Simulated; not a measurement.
# MgSe (Fm-3m): a series of runs

Runs on MgSe. Level: PBE. Tasks: single point.

Program: an electronic-structure code. These are calculated values, not measurements. Logs are shortened: lines on timing, memory, paths and dates and some standing lists are left out, and cuts for length are marked.

## 1. The crystal as given

The structure is cubic, space group Fm-3m (No. 225). Conventional cell: a = 5.451 Å, b = 5.451 Å, c = 5.451 Å, α = 90.00°, β = 90.00°, γ = 90.00°. Se (site symmetry m-3m) is surrounded by 6 Mg at 2.73 Å. Mg (site symmetry m-3m) is surrounded by 6 Se at 2.73 Å.

## 2. Single point, PBE

Contents of input.yaml:

```yaml
crystal:
  lattice:
    - [0.0, 2.7255, 2.7255]
    - [2.7255, 0.0, 2.7255]
    - [2.7255, 2.7255, 0.0]
  atoms:
    - { symbol: Se, position: [0.5, 0.5, 0.5] }
    - { symbol: Mg, position: [0.0, 0.0, 0.0] }
hamiltonian:
  xc: pbe
  pseudopotentials: { kind: paw }
kpoints:
  mp_grid: { grid: [8, 8, 8] }
scf:
  occupations: { method: gaussian, width: 0.013 }
output:
  forces: true
  stress: true
  eigenvalues: true
  write_density: true
  write_potential: true
  elf: true
  volumetric_format: npy
```

Potentials or basis: built-in PAW.

Launch:

```sh
dft run input.yaml --threads 2 --pin off --max-ram 5632MiB --backend cpu --events-out ev --progress --plain --runs-dir out
```

The log of the run:

```text
Warning: RAYON_NUM_THREADS=2 ignored (pool sized by the plan → 2); use --threads N
Engine: dft, aarch64-unknown-linux-gnu
Pseudopotentials: kind: paw
Pseudopotential: Se, paw, valence charge 16, recommended cutoff 420 eV (normal), Se.paw
Pseudopotential: Mg, paw, valence charge 10, recommended cutoff 420 eV (normal), Mg.paw
Functional definition: PBE
  parameter kappa = 0.804
  parameter beta = 0.06672455060314922
  exchange = pbe_x(kappa = kappa, mu = beta*pi^2/3)
  correlation = pbe_c(beta = beta)
Crystal: 2 atoms, lattice volume = 40.492 Å³
Basis set: ecut = 420 eV, 749 PW (Γ), exchange–correlation on 54×54×54 points (8 copies of the dense FFT grid, shifted against one another)
Bands: 17, of which v1, the nominal top of the filled ones, is band 13 counted from 1 (12 counted from 0)
Symmetry: 48 space group operations
Space group: Fm-3m (ITA 225), of the structure as read, at distance tolerance 3.4e-5 Å
k-points: 29 of 512
Non-local potential: Se, projectors of the file, l = 0: 2, l = 1: 2, l = 2: 3, l = 3: 1
Non-local potential: Mg, projectors of the file, l = 0: 3, l = 1: 2, l = 2: 1
PAW form: soft (Blöchl's): semilocal exchange-correlation on the pseudo side does not see the compensation charge
PAW one-centre angular grid: Se, 590 points (default); XC on 64 Gauss nodes
PAW one-centre angular grid: Mg, 110 points (default); XC on 64 Gauss nodes
Initial density: superposition of atomic densities (neutral atoms: chi_scale 0, normalization atom), corrected by the library's trained network
Initial wavefunctions: pseudopotential atomic-orbital guess
Functional: x = pbe(κ = 0.804, μ = 0.2195149727645171), c = pbe(β = 0.06672455060314922)
SCF iter   1: F=—  HF=-7395.355503 eV  |F-HF|=—  |Δ(HF+E_count)|=         —  Δρ=7.00e-4  dr2=2.16e-4  ethr=1.77e-3  ⟨swp⟩=6.0  Hψ=2404  notcnv=0
preconditioner: auto → none  [insulator: Δε(μ)=1.806 eV  Ē_g=11.274 eV  σ=0.013 eV  W_gap=1.00  n_scr=14 (ndim 8)  ℏωp=16.5 eV  f_vac=0.000  D(μ)=0.00/eV (n_scr^D=0)  ε∞_Penn≈3.1]
SCF iter   2: F=—  HF=-7395.355395 eV  |F-HF|=—  |Δ(HF+E_count)|=   1.09e-4  Δρ=5.45e-4  dr2=1.86e-4  ethr=8.30e-7  ⟨swp⟩=3.0  Hψ=1242  notcnv=0
SCF iter   3: F=—  HF=-7395.355375 eV  |F-HF|=—  |Δ(HF+E_count)|=   1.92e-5  Δρ=2.52e-4  dr2=2.83e-5  ethr=7.17e-7  ⟨swp⟩=2.0  Hψ=725  notcnv=0
SCF iter   4: F=—  HF=-7395.355377 eV  |F-HF|=—  |Δ(HF+E_count)|=   1.94e-6  Δρ=1.00e-4  dr2=4.68e-6  ethr=1.09e-7  ⟨swp⟩=2.0  Hψ=822  notcnv=0
SCF iter   5: F=—  HF=-7395.355376 eV  |F-HF|=—  |Δ(HF+E_count)|=   1.24e-6  Δρ=3.45e-5  dr2=6.48e-7  ethr=1.80e-8  ⟨swp⟩=2.0  Hψ=568  notcnv=0
SCF iter   6: F=-7395.355376 eV  HF=-7395.355376 eV  |F-HF|=5.22e-8  |Δ(HF+E_count)|=   2.44e-7  Δρ=9.53e-6  dr2=5.83e-8  ethr=3.85e-10  ⟨swp⟩=5.9  Hψ=2802  notcnv=0
SCF 1 converged in 6 iterations: F = -7395.355376 eV  dr2 = 5.83e-8
SCF converged after 6 iterations
Free energy (F): -7395.355376 eV
Harris-Foulkes:  -7395.355376 eV  (|F-HF|=5.22e-8)
Internal energy: -7395.355376 eV  (E = F + TS)
E sigma→0 (E₀):  -7395.355376 eV
Fermi energy:    8.677685 eV
--- Per-component energies (eV) ---
  E_band       = -700.572835
  E_kinetic    = 197.084476
  E_local      = -3822.652295  (includes V_loc(G=0)·N_el)
  E_nonlocal   = -501.526413
  E_hartree    = 1686.468226
  E_xc         = -134.856905
  E_vxc        = -137.824001  (∫ρ·V_xc dr)
  E_paw        = -2203.413980  (= ΣΔE_a)
  E_vpaw       = 191.419548  (= ΣTr[D̂ρ^β])
  E_aug_tail   = -0.000606  (compensation charges beyond the density's cutoff)
  E_ewald      = -2616.457878
  E_smearing   = -0.000000  (= −TS)
  E_closure    = -0.000000  (closes the sum)
  Σ components = -7395.355376   (vs F -7395.355376, Δ=0.00e0)
--- Forces (eV/Å), atoms counted from 1 ---
  atom   1  Se    -0.00000000     0.00000000     0.00000000
  atom   2  Mg    -0.00000000     0.00000000    -0.00000000
  max |Σ_I F_I| component: 1.51e-30 eV/Å
--- Stress (GPa, compression-positive) ---
        2.030420      -0.000000      -0.000000
        0.000000       2.030420      -0.000000
        0.000000       0.000000       2.030420
  P = ⅓ Tr σ = 2.0304 GPa (20.304 kbar)
--- Band table (eV; the first three rows and the last of 29) ---
  k-point 0: bands = ["-67.5764", "-38.4359", "-38.4359", "-38.4297", "-38.4297", "-38.4297", "-34.3290", "-34.3290", "-34.3290", "-5.1805", "7.7653", "7.7653", "7.7653", "10.3728", "15.1899", "15.1899", "15.1899"]
  k-point 1: bands = ["-67.5764", "-38.4359", "-38.4359", "-38.4296", "-38.4296", "-38.4296", "-34.3295", "-34.3290", "-34.3290", "-5.0471", "6.5497", "7.6643", "7.6643", "11.3363", "14.8749", "15.4163", "15.4163"]
  k-point 2: bands = ["-67.5764", "-38.4360", "-38.4360", "-38.4296", "-38.4295", "-38.4295", "-34.3308", "-34.3291", "-34.3291", "-4.6898", "4.7555", "7.4456", "7.4456", "11.8988", "14.8564", "14.8564", "15.5442"]
  k-point 28: bands = ["-67.5762", "-38.4360", "-38.4359", "-38.4294", "-38.4294", "-38.4290", "-34.3312", "-34.3312", "-34.3301", "-3.7035", "4.4546", "4.4546", "5.2189", "12.3212", "14.7673", "15.3429", "15.3429"]
```

rho_z.tsv:

```text
# z_ang	rho[e/angstrom^3]
# format = dft-planar-average/11
# lattice	0.000000000	2.725500000	2.725500000
# lattice	2.725500000	0.000000000	2.725500000
# lattice	2.725500000	2.725500000	0.000000000
# sites	2
# site	34	2.725500000	2.725500000	2.725500000
# site	12	0.000000000	0.000000000	0.000000000
0.000000	1.068651e0
0.142757	9.721277e-1
0.285514	7.355038e-1
0.428271	4.762038e-1
0.571028	2.931925e-1
0.713785	2.140504e-1
[... 19 lines left out ...]
3.568925	7.355038e-1
3.711682	9.721277e-1
```

Wall time 0.84 s (2 threads of Arm Neoverse V2, shared host); peak memory 0.28 GiB.

Results:

```
Free energy            : -7395.3554 eV
Pressure               : 2.0 GPa
Band gap on the k mesh : 1.82 eV, indirect (least direct gap 2.61 eV)
```

Levels at points of the mesh, in eV from the valence-band top:
| k point | band 11 | band 12 | band 13 | band 14 | band 15 | band 16 |
| --- | --- | --- | --- | --- | --- | --- |
| (0.00, 0.00, 0.00) | 0.00 | 0.00 | 0.00 | 2.61 | 7.42 | 7.42 |
| (0.00, 0.00, -0.50) | -4.94 | -0.58 | -0.58 | 3.84 | 6.12 | 6.12 |
| (0.00, -0.50, -0.50) | -4.25 | -1.78 | -1.78 | 1.82 | 3.97 | 11.75 |

A k mesh can miss the band edges.

## 3. Single point, PBE

input.yaml: that of step 2 with these lines changed.

```diff
@@ -14,3 +14,3 @@
 scf:
-  occupations: { method: gaussian, width: 0.013 }
+  occupations: { method: gaussian, width: 0.014 }
 output:
```

Potentials or basis: built-in PAW.

Launch:

```sh
dft run input.yaml --threads 2 --pin off --max-ram 5632MiB --backend cpu --events-out ev --progress --plain --runs-dir out
```

It took 0.84 s on 2 threads of Arm Neoverse V2, shared host; peak memory 0.28 GiB.

It converged, with:

```
Free energy            : -7395.3554 eV
Pressure               : 2.0 GPa
Band gap on the k mesh : 1.82 eV, indirect (least direct gap 2.61 eV)
```

Levels at points of the mesh, in eV from the valence-band top:
```csv
k point,band 9,band 10,band 11,band 12,band 13,band 14,band 15,band 16,band 17
"(0.00, 0.00, 0.00)",-42.09,-12.95,0.00,0.00,0.00,2.61,7.42,7.42,7.42
"(0.00, 0.00, -0.50)",-42.09,-11.82,-4.94,-0.58,-0.58,3.84,6.12,6.12,8.65
"(0.00, -0.50, -0.50)",-42.10,-11.51,-4.25,-1.78,-1.78,1.82,3.97,11.75,12.20
```

## 4. Single point, PBE

input.yaml: that of step 3 with these lines changed.

```diff
@@ -14,3 +14,3 @@
 scf:
-  occupations: { method: gaussian, width: 0.014 }
+  occupations: { method: gaussian, width: 0.015 }
 output:
```

Launch:

```sh
dft run input.yaml --threads 2 --pin off --max-ram 5632MiB --backend cpu --events-out ev --progress --plain --runs-dir out
```

Wall time 0.84 s (2 threads of Arm Neoverse V2, shared host); peak memory 0.28 GiB.

The run converged. Its results:

```
Free energy            : -7395.3554 eV
Pressure               : 2.0 GPa
Band gap on the k mesh : 1.82 eV, indirect (least direct gap 2.61 eV)
```

Levels at points of the mesh, in eV from the valence-band top:
| k point | band 9 | band 10 | band 11 | band 12 | band 13 | band 14 | band 15 | band 16 | band 17 |
| --- | --- | --- | --- | --- | --- | --- | --- | --- | --- |
| (0.00, 0.00, 0.00) | -42.09 | -12.95 | 0.00 | 0.00 | 0.00 | 2.61 | 7.42 | 7.42 | 7.42 |
| (0.00, 0.00, -0.50) | -42.09 | -11.82 | -4.94 | -0.58 | -0.58 | 3.84 | 6.12 | 6.12 | 8.65 |
| (0.00, -0.50, -0.50) | -42.10 | -11.51 | -4.25 | -1.78 | -1.78 | 1.82 | 3.97 | 11.75 | 12.20 |

## 5. Single point, PBE

input.yaml: that of step 4 with these lines changed.

```diff
@@ -14,3 +14,3 @@
 scf:
-  occupations: { method: gaussian, width: 0.015 }
+  occupations: { method: gaussian, width: 0.016 }
 output:
@@ -19,5 +19 @@
   eigenvalues: true
-  write_density: true
-  write_potential: true
-  elf: true
-  volumetric_format: npy
```

Launch:

```sh
dft run input.yaml --threads 2 --pin off --max-ram 5632MiB --backend cpu --events-out ev --progress --plain --runs-dir out
```

Run time: 0.66 s. Hardware: 2 threads of Arm Neoverse V2, shared host; peak memory 0.27 GiB.

Results (log left out):

```
Free energy            : -7395.3554 eV
Pressure               : 2.0 GPa
Band gap on the k mesh : 1.82 eV, indirect (least direct gap 2.61 eV)
```

Levels at points of the mesh, in eV from the valence-band top:
| k point | band 9 | band 10 | band 11 | band 12 | band 13 | band 14 | band 15 | band 16 | band 17 |
| --- | --- | --- | --- | --- | --- | --- | --- | --- | --- |
| (0.00, 0.00, 0.00) | -42.09 | -12.95 | 0.00 | 0.00 | 0.00 | 2.61 | 7.42 | 7.42 | 7.42 |
| (0.00, 0.00, -0.50) | -42.09 | -11.82 | -4.94 | -0.58 | -0.58 | 3.84 | 6.12 | 6.12 | 8.65 |
| (0.00, -0.50, -0.50) | -42.10 | -11.51 | -4.25 | -1.78 | -1.78 | 1.82 | 3.97 | 11.75 | 12.20 |

A k mesh can miss the band edges. As with any semilocal functional, this PBE gap is likely too small.

## 6. Overview

```csv
smearing,gap on the mesh (eV),pressure (GPa)
gaussian 0.013 eV,1.82,2.0
gaussian 0.014 eV,1.82,2.0
gaussian 0.015 eV,1.82,2.0
gaussian 0.016 eV,1.82,2.0
```

Alike in all rows: task single point; level PBE; potentials or basis built-in PAW; no spin polarisation; cell as given; k mesh 8 × 8 × 8; cutoff (eV) 420.

On the cell as given the gap runs from 1.82 eV (PBE) to 1.82 eV (PBE).

Total energies depend on the potentials used, so only differences within one code and one set of settings carry meaning.
